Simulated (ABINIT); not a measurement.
Crystal: Li2O.

```
O Li
1.0
     0.00000    2.32685    2.32685
     2.32685    0.00000    2.32685
     2.32685    2.32685    0.00000
O Li
1 2
Direct
  0.00000 0.00000 0.00000
  0.25000 0.25000 0.25000
  0.75000 0.75000 0.75000
```

The cell comes from a database or a generator and needn't be the stable form of this composition.

Base run:

| Item | Value |
| --- | --- |
| Program | ABINIT 10.8.3 (patched build) |
| Functional | AM05 |
| Potentials or basis | JTH PAW PBE v2.0 |
| Cutoff | 626 eV |
| k mesh | 10 × 10 × 10 |
| Occupations | fermi-dirac, width 0.05 eV |
| Spin | no spin polarisation |

Its results: band gap on the k mesh 4.86 eV, indirect (least direct gap 5.09 eV); pressure -3.1 GPa.

The run is repeated on the same cell with these changes: functional from AM05 to RPBE. What comes out?

Band gap on the k mesh 5.06 eV, indirect (least direct gap 5.18 eV); pressure 1.7 GPa.

RPBE binds less tightly than AM05, so the same cell stands under more pressure.

Caveats: the PAW data sets were made with another functional, which shifts forces and pressure a little.

Wall time of the runs with 3 atoms in the input: RPBE band structure, 36 s; AM05 band structure, 41 s. They ran on one thread of Arm Neoverse V1. Launch command: `abinit run.abi > log 2>&1`. Each time covers all that its run computed. The hosts were shared with other jobs, which can slow a run.
